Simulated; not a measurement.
The system is Zr.

```
Zr
1.0
    -1.81000    1.81000    1.81000
     1.81000   -1.81000    1.81000
     1.81000    1.81000   -1.81000
Zr
1
Direct
  0.00000 0.00000 0.00000
```

This isn't the form of Zr at room conditions, which is hcp.

Base run:

- Program: an electronic-structure code
- Functional: PBE
- Potentials or basis: built-in PAW
- Cutoff: 420 eV (not typed: the program's choice for these potentials)
- k mesh: 10 × 10 × 10
- Occupations: fermi-dirac, width 0.05 eV
- Spin: no spin polarisation

Its results: band gap on the k mesh none (metal or under the smearing width); pressure -3.4 GPa.

Q: The run is repeated on the same cell with these changes: functional from PBE to BLYP. What comes out?

A: Band gap on the k mesh none (metal or under the smearing width); pressure -0.6 GPa.

BLYP binds less tightly than PBE, so the same cell stands under more pressure.

Caveats: the PAW data sets come from PBE, with cores solved anew for the run's functional, which leaves a small shift of forces and pressure (some runs).

Wall-clock times: PBE band structure, 0.98 s; BLYP band structure, 1 s. They ran on 2 threads of Arm Neoverse V1. This isn't a like-for-like benchmark. The hosts were shared, and the program was a development build.
